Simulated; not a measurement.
A crystal relaxed with r2SCAN+rVV10 in a PAW code has space group Cmm2 (No. 35) and a = 7.430 Å, b = 7.553 Å, c = 5.439 Å.

```
atom  site       x       y       z
  Ge    2a  0.0000  0.0000  0.5172
  Pb    2b  0.5000  0.0000  0.5470
  Pb    4c  0.2500  0.2500  0.0221
  Xx    4e  0.5000  0.3131  0.7101
  Xx    4d  0.8090  0.0000  0.3276
  Xx    2b  0.5000  0.0000  0.9664
```

The r2SCAN gap is indirect, 2.067 eV (R to Y), below the direct gap of 2.069 eV at Y. Least and direct gap differ so little that the kind isn't settled. The lowest empty level at T lies only 10 meV higher, so the place of the conduction bottom isn't settled. The HSE06 gap is indirect, 2.61 eV (R to T), below the direct gap of 2.71 eV at Y. PBE gives an indirect gap of 1.71 eV, from Y to T; the least direct gap is 1.80 eV at Y. Meshes: r2SCAN 6×6×6, HSE06 4×4×4, PBE 6×6×6.

Question: Which element is Xx?
A. O
B. Se
C. Te
D. S

Answer: A. Xx is O: Pb3GeO5 (Cmm2) from a database structure. Around Ge lie 4 O at 1.75–1.76 Å; around Pb lie 5 O at 2.28–2.59 Å; around Pb lie 6 O at 2.55–2.67 Å; around O lie 1 Ge at 1.76 Å and 3 Pb at 2.53–2.56 Å; around O lie 1 Ge at 1.75 Å and 3 Pb at 2.55–2.59 Å; around O lie 5 Pb at 2.28–2.67 Å.

No spin polarisation and no zero-point or thermal motion.

Spin-orbit coupling is left out; in compounds of Pb, Bi, Tl or Hg it can lower a gap by up to about 1 eV, split its edges or invert the bands.

The meshes of the hybrids are coarse, so their gaps aren't converged to the digits shown.

Timing: 6 timed runs behind this (inputs of 9 atoms) took 45 s to 9.1 min of wall time each (median 2.5 min), on 4 threads of Intel Xeon at 2.5 GHz (Skylake/Cascade Lake). For example: PBE band structure, 45 s; r2SCAN single point, 48 s; r2SCAN+rVV10 relaxation, 3.6 min; HSE06 single point, 9 min. The times give a sense of scale, and aren't a controlled comparison. The hosts were shared with other jobs. The program was a development build.
